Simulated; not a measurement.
**KNaSO₄: field gradients at two levels of theory**

Cell: a computed structure from the Materials Project (it need not be an observed phase).

```cif
data_KNaSO4
_symmetry_space_group_name_H-M 'P-3m1'
_symmetry_Int_Tables_number 164
_cell_length_a 5.6838
_cell_length_b 5.6838
_cell_length_c 7.2596
_cell_angle_alpha 90.000
_cell_angle_beta 90.000
_cell_angle_gamma 120.000
loop_
_atom_site_label
_atom_site_type_symbol
_atom_site_symmetry_multiplicity
_atom_site_Wyckoff_symbol
_atom_site_fract_x
_atom_site_fract_y
_atom_site_fract_z
K K 2 d 0.3333 0.6667 0.6643
Na3 Na 1 b 0.0000 0.0000 0.5000
Na4 Na 1 a 0.0000 0.0000 0.0000
S S 2 d 0.3333 0.6667 0.2155
O7 O 6 i 0.8099 0.6198 0.7114
O11 O 2 d 0.6667 0.3333 0.9862
```

One atom of each set is listed.

First run. Level of theory: DFT, PBE, plane waves and PAW, scalar-relativistic, 420 eV cutoff, Γ-centred 4×4×3 k-points, Fermi–Dirac smearing 0.02 eV.

```
site  V_zz (10²¹ V/m²)     η
   K             -0.33  0.00
 Na3             -0.32  0.00
 Na4             -0.34  0.00
   S             -1.74  0.00
  O7             13.59  0.03
 O11             12.95  0.00
```

Second run. The same atoms and settings, except that the functional is r2SCAN and the cutoff is 500 eV.

**Question.** What does the second run give?

**Answer.** 

```tsv
site	V_zz	η	change of V_zz
K	-0.35	0.00	-0.02
Na3	-0.32	0.00	0.00
Na4	-0.38	0.00	-0.04
S	-1.86	0.00	-0.12
O7	14.06	0.03	+0.47
O11	13.35	0.00	+0.40
```

The largest change of V_zz is on O7, from 13.59 to 14.06. In per cent, |V_zz| changes by +7 on S, +3 to +4 on O (all sites that start above 0.5).

For the second run: The largest force is 0.5 eV/Å, so the atoms aren't at the calculated equilibrium and relaxing them would move these values.

Of two timed runs behind this (inputs of 14 atoms), the shorter needed 6.5 s of wall time and the longer 13 s, on one thread of Intel Xeon 6975P-C (Granite Rapids). Launch command: `dft run input.yaml --threads 1 --pin off --max-ram 2560MiB --backend cpu --events-out ev --progress --plain --runs-dir out`. The hosts were shared, and the program was a development build.
